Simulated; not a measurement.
## Gap bowing between SiO₂ and SiS₂

Plane-wave DFT, PBE, scalar-relativistic PAW potentials, cutoff 420 eV, no spin-orbit coupling; no spin polarisation. S takes a share x of the O sites in ordered cells of 12 atoms, both ends in space group I-42d (not the usual structure of SiO₂); cell and atoms relaxed, the order of lowest energy found at each x, Kohn–Sham gaps over the whole zone.

| x | space group | V (Å³/atom) | gap (eV) |
| --- | --- | --- | --- |
| 0.000 | I-42d | 15.520 | 5.738 |
| 0.250 | P222_1 | 16.763 | 3.894 |
| 0.500 | P1 | 18.924 | 3.928 |
| 0.750 | P1 | 21.182 | 3.620 |
| 0.875 | P2 | ? | ? |
| 1.000 | I-42d | 23.196 | 3.270 |

Fit the bowing parameter and predict the missing row.

With E_g(x) = (1 − x)E_A + xE_B − b x(1 − x), the given alloys yield b = 6.54 eV at x = 0.250, 2.30 eV at x = 0.500, 1.42 eV at x = 0.750; least squares gives b = 3.19 eV. At x = 0.875 the line stands at 3.578 eV and the fit at 3.229 eV; the run gave 3.237 eV. The miss is only 8 meV, but by chance: the same b misses the given alloys by up to 629 meV. Row by row, b is largest next to the wide-gap end, as expected where even a small share of the narrow-gap member's atoms brings its own states to a band edge. Another order at x = 0.500 has a gap of 3.587 eV against 3.928 eV, so the order alone moves the gap by 0.34 eV. A linear mix of volumes gives 22.237 Å³/atom against 22.208 (-0.1 %).

Cost: about 25 core-minutes for the runs cited, on Intel Xeon (Ice Lake) (shared hosts).